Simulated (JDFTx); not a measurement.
Runs of JDFTx 1.7.0 (patched build) on AgI. It takes space group Fm-3m (No. 225, cubic). Conventional cell: a = 6.169 Å, b = 6.169 Å, c = 6.169 Å, α = 90.00°, β = 90.00°, γ = 90.00°. Around I (site symmetry m-3m) lie 6 Ag at 3.08 Å. Ag (site symmetry m-3m) has 6 I at 3.08 Å as nearest neighbours. Measurements of this composition are mostly on another form, of space group No. 229.

| task | level | potentials or basis | cell | cutoff (eV) | smearing | max SCF steps | SCF threshold on the energy | solver of the electrons | further solve for the empty bands | band ratio of the Davidson solver | gap on the mesh (eV) | pressure (GPa) |
| --- | --- | --- | --- | --- | --- | --- | --- | --- | --- | --- | --- | --- |
| single point | PBEsol | PseudoDojo-SR-PBEsol-0.4.1-standard with smoothed tails | as given | 1116 | gaussian 0.05 eV | 100 | 1e-09 Ha | scf | yes | - | 0.63 | -3.2 |
| single point | PBEsol | PseudoDojo-SR-PBEsol-0.4.1-standard with smoothed tails | as given | 1116 | fermi-dirac 0.05 eV | 100 | 1e-09 Ha | scf | yes | - | 0.63 | -3.2 |
| single point | PBEsol | PseudoDojo-SR-PBEsol-0.4.1-standard with smoothed tails | the cell as VASP's run set it | 1116 | gaussian 0.05 eV | 100 | 1e-09 Ha | scf | yes | - | 0.63 | -3.2 |
| single point | LDA | PseudoDojo-SR-LDA-0.4.1-standard with smoothed tails | as given | 1170 | gaussian 0.02 eV | 100 | 1e-09 Ha | scf | yes | - | (a) | -5.2 |

Alike in all rows: no spin polarisation; k mesh 8 × 8 × 8.

**Question.** Fill in the values left out.

**Answer.** (a) 0.51.

Caveats: spin-orbit coupling is left out, which moves the levels of the heavy elements.

A k mesh can miss the band edges, and the runs leave out spin-orbit coupling on Ag, I.

Wall times with 2 atoms in the input: LDA single point, 80 s; PBEsol single point (3 runs), 68 s to 3.8 min each. They ran on one thread of various AMD EPYC, Arm Neoverse and Intel Xeon processors. Launch command: `jdftx -c 1 -i AgI.in -o AgI.out`. The times give a sense of scale, and aren't a controlled comparison. The hosts were shared with other jobs, which can slow a run.
